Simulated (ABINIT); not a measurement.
# CuO (Tenorite) (Cc) in ABINIT: notebook

Runs on CuO (Tenorite). Level: PBEsol. Tasks: single point.

All numbers are computed with ABINIT 10.8.3 (patched build); they aren't measurements. Logs are shortened: lines on timing, memory, paths and dates and some standing lists are left out, and cuts for length are marked. The log counts tension as positive stress, the text compression.

### 1 The structure

Symmetry: Cc, No. 9, monoclinic system. The conventional cell has a = 4.689 Å, b = 3.427 Å, c = 5.132 Å, α = 90.00°, β = 99.65°, γ = 90.00°. Cu (site symmetry 1) has 4 O at 1.91 to 2.02 Å as nearest neighbours. O (site symmetry 1) is surrounded by 4 Cu at 1.91 to 2.02 Å.

### 2 Single point, PBEsol

The input, run.abi:

```
pp_dirpath "./"
pseudos "Cu.upf, O.upf"

acell 5.4877344662 5.4877344662 9.6982634442
rprim
     0.8073908068    -0.5900170210     0.0000000000
     0.8073908068     0.5900170210     0.0000000000
    -0.1676807457     0.0000000000     0.9858413501
ntypat 2
znucl 29 8
natom 4
typat 1 1 2 2
xcart
     1.4022671557    -1.5982060878     4.7804745636
     2.2153731791     1.5982060878     0.0000000000
     3.1031631723     0.5368366478     7.2060873571
     3.9162691956    -0.5368366478     2.4256127936
chkprim 0
chksymtnons 0
tolsym 1.0e-6

ecut 42.0

kptopt 1
ngkpt 8 8 4
nshiftk 1
shiftk 0.0 0.0 0.0

ixc -116133

nband 30
occopt 3
tsmear 0.00183747

nstep 100
tolvrs 1.0e-10

iomode 3
prtwf 0
prtden 0
prteig 0
prtebands 0
enunit 2
```

Potentials or basis: PseudoDojo NC SR PBEsol v0.4.1 standard.

Launch:

```bash
mpirun --bind-to none -np 4 abinit run.abi > log 2>&1
```

run.abo:

```text
.Version 10.8.3 of ABINIT
 Symmetries : space group Cc (#  9); Bravais mC (1-face-center monocl.)
================================================================================
 Values of the parameters that define the memory need of the present run
     intxc =       0    ionmov =       0      iscf =       7    lmnmax =       6
     lnmax =       6     mgfft =      60  mpssoang =       3    mqgrid =    3001
     natom =       4  nloc_mem =       1    nspden =       1   nspinor =       1
    nsppol =       1      nsym =       2    n1xccc =    2501    ntypat =       2
    occopt =       3   xclevel =       2
       mpw =        3591          nfft =       77760          nkpt =          78
================================================================================
================================================================================

--------------------------------------------------------------------------------
------------- Echo of variables that govern the present computation ------------
--------------------------------------------------------------------------------
 -outvars: echo values of preprocessed input variables --------
            acell      5.4877344662E+00  5.4877344662E+00  9.6982634442E+00 Bohr
              amu      6.35460000E+01  1.59994000E+01
          chkprim           0
      chksymtnons           0
             ecut      4.20000000E+01 Hartree
           enunit           2
                       outvar_i_n : Printing only first  50 k-points.
              ixc     -116133
                       outvar_i_n : Printing only first  50 k-points.
         kptrlatt        8    0    0      0    8    0      0    0    4
          kptrlen      3.87930538E+01
            natom           4
            nband          30
            ngfft          36      36      60
             nkpt          78
            nstep         100
             nsym           2
           ntypat           2
                       prtocc : prtvol=0, do not print more k-points.
           occopt           3
           prtden           0
        prtebands           0
           prteig           0
            prtwf           0
            rprim      8.0739080680E-01 -5.9001702100E-01  0.0000000000E+00
                       8.0739080680E-01  5.9001702100E-01  0.0000000000E+00
                      -1.6768074570E-01  0.0000000000E+00  9.8584135010E-01
          spgroup           9
           tolsym      1.00000000E-06
           tolvrs      1.00000000E-10
           tsmear      1.83747000E-03 Hartree
            typat      1  1  2  2
                       outvars : Printing only first  50 k-points.
           xangst      7.4204782202E-01 -8.4573423942E-01  2.5297181947E+00
                       1.1723249992E+00  8.4573423942E-01  0.0000000000E+00
                       1.6421232315E+00  2.8408171980E-01  3.8132972067E+00
                       2.0724004087E+00 -2.8408171980E-01  1.2835790120E+00
            xcart      1.4022671559E+00 -1.5982060878E+00  4.7804745637E+00
                       2.2153731791E+00  1.5982060878E+00  0.0000000000E+00
                       3.1031631725E+00  5.3683664780E-01  7.2060873573E+00
                       3.9162691957E+00 -5.3683664780E-01  2.4256127936E+00
             xred      4.9680000001E-01  3.1999999933E-03  5.0000000000E-01
                       3.1999999933E-03  4.9680000001E-01  0.0000000000E+00
                       4.0559999998E-01  5.7139999999E-01  7.5369999999E-01
                       5.7139999999E-01  4.0559999998E-01  2.5369999999E-01
            znucl       29.00000    8.00000

================================================================================

 chkinp: Checking input parameters for consistency.

================================================================================
== DATASET  1 ==================================================================

--- !DatasetInfo
iteration_state: {dtset: 1, }
dimensions: {natom: 4, nkpt: 78, mband: 30, nsppol: 1, nspinor: 1, nspden: 1, mpw: 3591, }
cutoff_energies: {ecut:  42.0, pawecutdg:  -1.0, }
electrons: {nelect:   5.00000000E+01, charge:   0.00000000E+00, occopt:   3.00000000E+00, tsmear:   1.83747000E-03, }
meta: {optdriver: 0, ionmov: 0, optcell: 0, iscf: 7, paral_kgb: 0, }
...

 Real(R)+Recip(G) space primitive vectors, cartesian coordinates (Bohr,Bohr^-1):
 R(1)=  4.4307464 -3.2378567  0.0000000  G(1)=  0.1128478 -0.1544231  0.0191942
 R(2)=  4.4307464  3.2378567  0.0000000  G(2)=  0.1128478  0.1544231  0.0191942
 R(3)= -1.6262120  0.0000000  9.5609491  G(3)=  0.0000000  0.0000000  0.1045921
 Unit cell volume ucvol=  2.7432508E+02 bohr^3
 Angles (23,13,12)=  9.77808191E+01  9.77808191E+01  7.23164321E+01 degrees

[... 68 lines left out ...]
- [  5.7140E-01,   4.0560E-01,   2.5370E-01,  O]
cartesian_forces: # hartree/bohr
- [ -1.15916575E-02,  -6.27326738E-03,   4.43352412E-03, ]
- [ -1.15916575E-02,   6.27326738E-03,   4.43352412E-03, ]
- [  1.15916575E-02,  -8.42676416E-03,  -4.43352412E-03, ]
- [  1.15916575E-02,   8.42676416E-03,  -4.43352412E-03, ]
force_length_stats: {min:   1.39059895E-02, max:   1.50011005E-02, mean:   1.44535450E-02, }
...

 Integrated electronic density in atomic spheres:
 ------------------------------------------------
 Atom  Sphere_radius  Integrated_density
    1        2.00000         17.29480706
    2        2.00000         17.29480706
    3        2.00000          6.17942770
    4        2.00000          6.17942770
================================================================================

 ----iterations are completed or convergence reached----

 Mean square residual over all n,k,spin=   37.575E-09; max=  29.243E-06
 reduced coordinates (array xred) for    4 atoms
       0.496800000010      0.003199999993      0.500000000000
       0.003199999993      0.496800000010      0.000000000000
       0.405599999982      0.571399999985      0.753699999991
       0.571399999985      0.405599999982      0.253699999991
 rms dE/dt=  5.8261E-02; max dE/dt=  7.1675E-02; dE/dt below (all hartree)
    1       0.031051516197      0.071675398368     -0.061197811083
    2       0.071675398368      0.031051516197     -0.061197811083
    3      -0.078640586744     -0.024071276444      0.061280572263
    4      -0.024071276444     -0.078640586744      0.061280572263

 cartesian coordinates (angstrom) at end:
    1      0.74204782201819    -0.84573423941644     2.52971819471002
    2      1.17232499923013     0.84573423941644     0.00000000000000
    3      1.64212323148152     0.28408171980060     3.81329720666065
    4      2.07240040869346    -0.28408171980060     1.28357901195063

 cartesian forces (hartree/bohr) at end:
    1     -0.01159165754175    -0.00627326738203     0.00443352411743
    2     -0.01159165754175     0.00627326738203     0.00443352411743
    3      0.01159165754175    -0.00842676416097    -0.00443352411743
    4      0.01159165754175     0.00842676416097    -0.00443352411743
 frms,max,avg= 8.3507441E-03 1.1591658E-02  -8.493E-07  0.000E+00 -4.473E-06 h/b

 cartesian forces (eV/Angstrom) at end:
    1     -0.59606699667859    -0.32258437883449     0.22798097647878
    2     -0.59606699667859     0.32258437883449     0.22798097647878
    3      0.59606699667859    -0.43332163558622    -0.22798097647878
    4      0.59606699667859     0.43332163558622    -0.22798097647878
 frms,max,avg= 4.2941253E-01 5.9606700E-01  -4.367E-05  0.000E+00 -2.300E-04 e/A
 length scales=  5.487734466200  5.487734466200  9.698263444200 bohr
              =  2.903984017030  2.903984017030  5.132099996523 angstroms
 Fermi (or HOMO) energy (hartree) =   0.25221   Average Vxc (hartree)=  -0.46265
 Eigenvalues (hartree) for nkpt=  78  k points:
 kpt#   1, nband= 30, wtk=  0.00391, kpt=  0.0000  0.0000  0.0000 (reduced coord)
  -3.87218   -3.87215   -2.31859   -2.31859   -2.31729   -2.31696   -2.30187   -2.30185
  -0.47854   -0.42868   -0.05156    0.04584    0.05971    0.12834    0.13021    0.13252
   0.14213    0.15129    0.15335    0.16208    0.16941    0.17412    0.17693    0.19477
   0.26010    0.28555    0.31133    0.46719    0.54676    0.73564
      occupation numbers for kpt#   1
   2.00000    2.00000    2.00000    2.00000    2.00000    2.00000    2.00000    2.00000
   2.00000    2.00000    2.00000    2.00000    2.00000    2.00000    2.00000    2.00000
   2.00000    2.00000    2.00000    2.00000    2.00000    2.00000    2.00000    2.00000
   0.02689    0.00000    0.00000    0.00000    0.00000    0.00000
 prteigrs : prtvol=0 or 1, do not print more k-points.

 Fermi (or HOMO) energy (eV) =   6.86302   Average Vxc (eV)= -12.58936
 Eigenvalues (   eV  ) for nkpt=  78  k points:
 kpt#   1, nband= 30, wtk=  0.00391, kpt=  0.0000  0.0000  0.0000 (reduced coord)
-105.36727 -105.36658  -63.09213  -63.09206  -63.05665  -63.04773  -62.63712  -62.63666
 -13.02167  -11.66486   -1.40311    1.24727    1.62477    3.49225    3.54323    3.60595
   3.86748    4.11694    4.17290    4.41033    4.61001    4.73810    4.81446    5.29988
   7.07779    7.77030    8.47185   12.71286   14.87796   20.01773
 prteigrs : prtvol=0 or 1, do not print more k-points.

--- !EnergyTerms
iteration_state     : {dtset: 1, }
comment             : Components of total free energy in Hartree
kinetic             :  1.95996248919529E+02
hartree             :  1.35302330843077E+02
xc                  : -5.43571696497793E+01
Ewald energy        : -2.48309193655772E+02
psp_core            :  1.01572899255766E+01
local_psp           : -3.78502604338760E+02
non_local_psp       : -7.20910603410523E+01
internal            : -4.11804158297181E+02
'-kT*entropy'       : -6.48853866780431E-04
total_energy        : -4.11804807151048E+02
total_energy_eV     : -1.12057796653389E+04
band_energy         : -4.11207775446200E+01
...

 Cartesian components of stress tensor (hartree/bohr^3)
  sigma(1 1)=  1.57246322E-04  sigma(3 2)=  0.00000000E+00
  sigma(2 2)=  5.55401800E-05  sigma(3 1)=  3.15161177E-05
  sigma(3 3)=  1.97625403E-04  sigma(2 1)=  0.00000000E+00

-Cartesian components of stress tensor (GPa)         [Pressure= -4.0249E+00 GPa]
- sigma(1 1)=  4.62634651E+00  sigma(3 2)=  0.00000000E+00
- sigma(2 2)=  1.63404851E+00  sigma(3 1)=  9.27236197E-01
- sigma(3 3)=  5.81434011E+00  sigma(2 1)=  0.00000000E+00

== END DATASET(S) ==============================================================
================================================================================

 -outvars: echo values of variables after computation  --------
            acell      5.4877344662E+00  5.4877344662E+00  9.6982634442E+00 Bohr
           etotal     -4.1180480715E+02
            fcart     -1.1591657542E-02 -6.2732673820E-03  4.4335241174E-03
                      -1.1591657542E-02  6.2732673820E-03  4.4335241174E-03
                       1.1591657542E-02 -8.4267641610E-03 -4.4335241174E-03
                       1.1591657542E-02  8.4267641610E-03 -4.4335241174E-03
            rprim      8.0739080680E-01 -5.9001702100E-01  0.0000000000E+00
                       8.0739080680E-01  5.9001702100E-01  0.0000000000E+00
                      -1.6768074570E-01  0.0000000000E+00  9.8584135010E-01
           strten      1.5724632182E-04  5.5540180033E-05  1.9762540333E-04
                       0.0000000000E+00  3.1516117743E-05  0.0000000000E+00
           xangst      7.4204782202E-01 -8.4573423942E-01  2.5297181947E+00
                       1.1723249992E+00  8.4573423942E-01  0.0000000000E+00
                       1.6421232315E+00  2.8408171980E-01  3.8132972067E+00
                       2.0724004087E+00 -2.8408171980E-01  1.2835790120E+00
             xred      4.9680000001E-01  3.1999999933E-03  5.0000000000E-01
                       3.1999999933E-03  4.9680000001E-01  0.0000000000E+00
                       4.0559999998E-01  5.7139999999E-01  7.5369999999E-01
                       5.7139999999E-01  4.0559999998E-01  2.5369999999E-01
 Calculation completed.
```

It took 43 s on 4 MPI ranks of AMD EPYC 9R45 (Zen 5), shared host; peak memory 0.44 GiB.

Results:

| Property | Result |
| --- | --- |
| Free energy | -11205.7797 eV |
| Pressure | -4.0 GPa |
| Largest force | 0.771 eV/Å |
| Band gap on the k mesh | none (metal or under the smearing width) |
| Valence electrons inside the program's atomic spheres | Cu 17.29; O 6.18 |

Forces in eV/Å, atoms in the order of the input:
```
Cu  -0.596 -0.323  0.228
Cu  -0.596  0.323  0.228
O    0.596 -0.433 -0.228
O    0.596  0.433 -0.228
```

Levels at points of the mesh, in eV from the Fermi level:
```csv
k point,band 21,band 22,band 23,band 24,band 25,band 26,band 27,band 28,band 29,band 30
"(0.00, 0.00, 0.00)",-2.25,-2.12,-2.05,-1.56,0.21,0.91,1.61,5.85,8.01,13.15
"(0.50, 0.00, 0.00)",-1.96,-1.51,-1.44,-1.31,-0.05,0.27,4.72,6.13,6.82,10.93
"(0.50, 0.50, 0.00)",-2.04,-2.03,-1.66,-1.12,-0.59,1.05,3.19,6.87,8.40,9.83
"(0.00, 0.00, 0.50)",-2.16,-2.16,-1.42,-1.42,0.23,0.23,3.81,3.81,11.50,11.50
"(0.50, 0.00, 0.50)",-2.11,-2.05,-1.65,-1.51,-0.08,0.73,4.97,6.38,7.90,8.38
"(0.50, 0.50, 0.50)",-1.58,-1.58,-1.21,-1.21,-0.43,-0.43,5.07,5.07,8.84,8.84
```

Caveat: the run has no spin polarisation; semilocal functionals often make such compounds metallic where correlation or magnetic order opens a gap, which also shifts bond lengths. With open d or f shells a metallic result of PBEsol can be an artefact of self-interaction; +U or a hybrid may open a gap.

### 3 Single point, PBEsol

The input, run.abi:

```
# Pseudopotentials
pp_dirpath "./"
pseudos "Cu.upf, O.upf"

# Structure
acell 3*1.0 Angstrom
rprim
     2.3446500000    -1.7134000000     0.0000000000
     2.3446500000     1.7134000000     0.0000000000
    -0.8605543552     0.0000000000     5.0594363927
ntypat 2
znucl 29 8
natom 4
typat 1 1 2 2
xcart
     1.4022671557    -1.5982060878     4.7804745636
     2.2153731791     1.5982060878     0.0000000000
     3.1031631723     0.5368366478     7.2060873571
     3.9162691956    -0.5368366478     2.4256127936
chkprim 0
chksymtnons 0
tolsym 1.0e-6

# Plane-wave basis
ecut 42.0

# k points
kptopt 1
ngkpt 8 8 4
nshiftk 1
shiftk 0.0 0.0 0.0

# Exchange and correlation
ixc -116133

# Bands and occupations
nband 30
occopt 3
tsmear 0.00183747

# SCF cycle
nstep 100
tolvrs 1.0e-10

# Output
iomode 3
prtwf 0
prteig 0
prtebands 0
enunit 2
prtden 1
prtvha 1
prtvclmb 1
prtpot 1
prtelf 1
```

Potentials or basis: PseudoDojo NC SR PBEsol v0.4.1 standard.

Launch:

```bash
abinit run.abi > log 2>&1
```

Run time: 5.4 min. Hardware: 1 thread of Arm Neoverse V2, shared host; peak memory 0.2 GiB.

It converged, with:

* Free energy: -11205.7797 eV
* Pressure: -4.0 GPa
* Largest force: 0.771 eV/Å
* Band gap on the k mesh: none (metal or under the smearing width)
* Valence electrons inside the program's atomic spheres: Cu 17.29; O 6.18

Forces on the atoms (eV/Å):
```
Cu  -0.596 -0.323  0.228
Cu  -0.596  0.323  0.228
O    0.596 -0.433 -0.228
O    0.596  0.433 -0.228
```

Stress tensor (GPa, compression positive):
```
-4.63  0.00 -0.93
 0.00 -1.63  0.00
-0.93  0.00 -5.81
```

Levels at points of the mesh, in eV from the Fermi level:
```
           k point  band 23  band 24  band 25  band 26  band 27  band 28
(0.00, 0.00, 0.00)    -2.05    -1.56     0.21     0.91     1.61     5.85
(0.50, 0.00, 0.00)    -1.44    -1.31    -0.05     0.27     4.72     6.13
(0.50, 0.50, 0.00)    -1.66    -1.12    -0.59     1.05     3.19     6.87
(0.00, 0.00, 0.50)    -1.42    -1.42     0.23     0.23     3.81     3.81
(0.50, 0.00, 0.50)    -1.65    -1.51    -0.08     0.73     4.97     6.38
(0.50, 0.50, 0.50)    -1.21    -1.21    -0.43    -0.43     5.07     5.07
```

Caveat: the run has no spin polarisation; semilocal functionals often make such compounds metallic where correlation or magnetic order opens a gap, which also shifts bond lengths. With open d or f shells a metallic result of PBEsol can be an artefact of self-interaction; +U or a hybrid may open a gap.
